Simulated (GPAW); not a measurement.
Runs of GPAW 26.7.0 on Al. The structure is cubic, space group Fm-3m (No. 225). Conventional cell: a = 4.050 Å, b = 4.050 Å, c = 4.050 Å, α = 90.00°, β = 90.00°, γ = 90.00°. Around Al (site symmetry m-3m) lie 12 Al at 2.86 Å. 

```csv
task,level,potentials or basis,cell,k mesh,cutoff (eV),smearing,optimizer,fmax,max steps,convergence,band path,gap on the mesh (eV),pressure (GPa),relaxed volume (Å³/atom)
relaxation of cell and atoms,PBE+D3(BJ),"GPAW PAW data sets (gpaw-data 1.2.1), pw",relaxed,11 × 11 × 11,600,fermi-dirac 0.05 eV,LBFGS,0.05 eV/Å,100,density=1e-05 forces=0.0001,-,none,0.2,(b)
relaxation of cell and atoms,PBEsol,"PAW data sets generated in the run's folder for this functional, pw",relaxed,11 × 11 × 11,600,fermi-dirac 0.05 eV,BFGS,0.02 eV/Å,60,density=1e-05 forces=0.0001,-,none,0.0,16.23
single point,LDA,"the program's PAW data sets (release 1.2.1) made for this functional, pw",as given,9 × 9 × 9,450,fermi-dirac 0.01 eV,-,-,-,-,-,none,-3.3,-
band structure,r4SCAN,"GPAW PAW data sets (gpaw-data 1.2.1), pw",as given,11 × 11 × 11,600,fermi-dirac 0.05 eV,-,-,-,-,"GXWKGLUWLK,UX",-,-3.0,-
single point,PBEsol,"PAW data sets generated in the run's folder for this functional, pw",as given,11 × 11 × 11,600,fermi-dirac 0.05 eV,-,-,-,-,-,none,(a),-
```

Alike in all rows: no spin polarisation.

Q: Estimate the missing entries.

A: (a) -1.8; (b) 15.83.

Caveats: the real-space grid changes only in steps as the cell moves (some runs); pairwise dispersion overbinds metals, which lowers pressure and volume (some runs); the cutoff is short for stress and forces, so pressures can be off by a GPa or more (some runs); the PAW data sets were made with another functional, which shifts forces and pressure a little (some runs).

A k mesh can miss the band edges.

A gap of «none» marks a metal or a gap under the smearing width.

Not every run made on this cell is shown here.

Wall times: LDA single point, 2.6 s; PBEsol single point, 5.8 s; PBE+D3(BJ) cell relaxation, 16 s; PBEsol cell relaxation, 20 s; r4SCAN band structure, 1.9 min. They ran on one thread of various Arm Neoverse and Intel Xeon processors. The times give a sense of scale, and aren't a controlled comparison. The hosts were shared with other jobs.
